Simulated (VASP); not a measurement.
# What a plain VASP input misses: energy difference of two geometries

Plain means here: the program's defaults. The error is the difference from a run with the tightest settings of the same material.

| Material | Functional | Tolerance | Energy difference: error (meV/atom) | Worst error over its tolerance |
|---|---|---|---|---|
| GaP (F-43m) | PBEsol | energy difference within 0.5 meV/atom | 2.98 | 6 |
| P (Cmce) | r2SCAN | energy difference within 0.5 meV/atom | 0.80 | 1.6 |
| KBr (Fm-3m) | PBE | energy difference within 0.5 meV/atom | 0.84 | 1.7 |
| ZrO₂ (P4_2/nmc) | RPBE | energy difference within 2.5 meV/atom | 1.5 | 0.61 |
| RbBr (Fm-3m) | LDA | energy difference within 0.5 meV/atom | 0.06 | 0.12 |
| NiAl (Pm-3m) | PBEsol | energy difference within 0.5 meV/atom | 0.64 | 1.3 |
| KCl (Fm-3m) | AM05 | energy difference within 2.5 meV/atom | 0.4 | 0.15 |
| AlAs (F-43m) | rSCAN | energy difference within 0.5 meV/atom | 0.76 | 1.5 |
| Li (Im-3m) | revPBE | energy difference within 0.125 meV/atom | 0.09 | 0.7 |
| YN (Fm-3m) | PBE | energy difference within 0.5 meV/atom | 2.18 | 4.4 |

6 of the 10 plain inputs miss the tolerance; the largest miss is GaP (F-43m), at 6 times it.

Timing: 10 timed runs behind this took 3.6 to 57 min of wall time each (median 9.5 min), on 1 to 8 MPI ranks of various AMD EPYC and Intel Xeon processors. The hosts were shared, so the times are rough.
